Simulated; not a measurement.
Input and command of a calculation (plane waves; scalar-relativistic PAW potentials unless the input names others):

```yaml
crystal:
  lattice:
    - [4.19236228, 0.0, 0.0]
    - [0.0, 4.19236228, 0.0]
    - [0.0, 0.0, 4.1955684566]
  atoms:
    - { symbol: Ba, position: [0.5, 0.5, 0.5] }
    - { symbol: Sc, position: [0.0192800699, 0.0192800699, 0.0192653364] }
    - { symbol: O, position: [0.5, 0.0, 0.0] }
    - { symbol: O, position: [0.0, 0.5, 0.0] }
    - { symbol: F, position: [0.0, 0.0, 0.5] }
basis:
  ecutwfc: 420
kpoints:
  mp_grid: { grid: [6, 6, 6] }
hamiltonian:
  xc: pbe
scf:
  occupations: { method: fixed }
  max_iter: 80
output:
  forces: true
  eigenvalues: true
  stress: true
```

```bash
dft run input.yaml --threads 1 --pin off --max-ram 2560MiB --backend cpu --events-out ev --progress --plain --runs-dir out
```

Abridged log:
```
Pseudopotentials: kind: paw
Pseudopotential: Ba, paw, valence charge 10, recommended cutoff 420 eV (normal)
Pseudopotential: Sc, paw, valence charge 11, recommended cutoff 420 eV (normal)
Pseudopotential: O, paw, valence charge 6, recommended cutoff 420 eV (normal)
Pseudopotential: F, paw, valence charge 7, recommended cutoff 420 eV (normal)
Functional definition: PBE
Crystal: 5 atoms, lattice volume = 73.741 Å³
Basis set: ecut = 420 eV, 1419 PW (Γ), exchange–correlation on 60×60×60 points (8 copies of the dense FFT grid, shifted against one another)
Bands: 25, of which v1, the nominal top of the filled ones, is band 20 counted from 1 (19 counted from 0)
Symmetry: 2 space group operations
Space group: Cm (ITA 8), of the structure as read, at distance tolerance 4.2e-5 Å
k-points: 68 of 216 (time reversal used)
Initial density: superposition of atomic densities (neutral atoms: chi_scale 0, normalization atom), corrected by the library's trained network
Initial wavefunctions: pseudopotential atomic-orbital guess
Functional: x = pbe(κ = 0.804, μ = 0.21951497), c = pbe(β = 0.06672455)
SCF iter   1: F=—  HF=-10037.727676 eV  |F-HF|=—  |Δ(HF+E_count)|=         —  Δρ=2.26e-3  dr2=2.76e-3  ethr=1.77e-3  ⟨swp⟩=4.2  Hψ=7418  notcnv=0  defer=135
SCF iter   2: F=—  HF=-10037.727576 eV  |F-HF|=—  |Δ(HF+E_count)|=   1.00e-4  Δρ=1.14e-3  dr2=4.47e-4  ethr=6.89e-6  ⟨swp⟩=2.2  Hψ=3599  notcnv=0  defer=204
SCF iter   3: F=—  HF=-10037.727658 eV  |F-HF|=—  |Δ(HF+E_count)|=   8.20e-5  Δρ=5.28e-4  dr2=1.11e-4  ethr=1.12e-6  ⟨swp⟩=2.0  Hψ=2731  notcnv=0  defer=118
automatic band count: iteration 3 solves 24 bands in place of 25: the levels show a gap, and the empty bands left out lie too high to hold charge; the band table lists the bands solved (type scf.n_extra_bands for more)
SCF iter   4: F=—  HF=-10037.727724 eV  |F-HF|=—  |Δ(HF+E_count)|=   6.60e-5  Δρ=2.86e-4  dr2=4.58e-5  ethr=2.78e-7  ⟨swp⟩=2.1  Hψ=2284  notcnv=0  defer=31
SCF iter   5: F=—  HF=-10037.727310 eV  |F-HF|=—  |Δ(HF+E_count)|=   4.14e-4  Δρ=7.49e-5  dr2=4.54e-6  ethr=1.15e-7  ⟨swp⟩=2.2  Hψ=2974  notcnv=0  defer=9
SCF iter   6: F=—  HF=-10037.727311 eV  |F-HF|=—  |Δ(HF+E_count)|=   1.46e-6  Δρ=1.59e-5  dr2=2.01e-7  ethr=1.14e-8  ⟨swp⟩=2.2  Hψ=2648  notcnv=0  defer=12
SCF iter   7: F=-10037.727311 eV  HF=-10037.727311 eV  |F-HF|=9.49e-9  |Δ(HF+E_count)|=   7.37e-8  Δρ=4.64e-6  dr2=2.05e-8  ethr=2.50e-10  ⟨swp⟩=7.4  Hψ=8425  notcnv=0
SCF 1 converged in 7 iterations: F = -10037.727311 eV  dr2 = 2.05e-8
SCF converged after 7 iterations
Free energy (F): -10037.727311 eV
Harris-Foulkes:  -10037.727311 eV  (|F-HF|=9.49e-9)
Internal energy: -10037.727311 eV  (E = F + TS)
E sigma→0 (E₀):  -10037.727311 eV
Fermi energy:    9.282055 eV
--- Forces (eV/Å), atoms counted from 1 ---
  atom   1  Ba     0.20590218     0.20590218     0.22932409
  atom   2  Sc    -0.50017540    -0.50017540    -1.04786829
  atom   3  O      0.19458300     0.07416835     0.09964186
  atom   4  O      0.07416835     0.19458300     0.09964186
  atom   5  F      0.02553146     0.02553146     0.61928257
--- Stress (GPa, compression-positive) ---
        0.788411       0.090506      -0.011348
        0.090506       0.788411      -0.011348
       -0.011347      -0.011347       0.724927
  P = ⅓ Tr σ = 0.7672 GPa (7.672 kbar)
```

One setting here is unusual or wrong in general: fixed occupations typed without regard to the gap (scf.occupations: {"method": "gaussian", "width": 0.05} → {"method": "fixed"}). For this cell it did little harm to the result: the run converged in 7 SCF iterations (reference: 7) with an energy at zero smearing within 0.01 meV/atom of the reference's, pressure 0.77 GPa, largest force 1.264 eV/Å, gap on the mesh 3.23 eV. A reference run from the same start on usual settings converged with pressure 0.77 GPa, largest force 1.264 eV/Å, gap on the mesh 3.23 eV.

It took 5.8 s on 1 thread of Intel(R) Xeon(R) 6975P-C (Granite Rapids) (shared host), peak memory 0.44 GiB.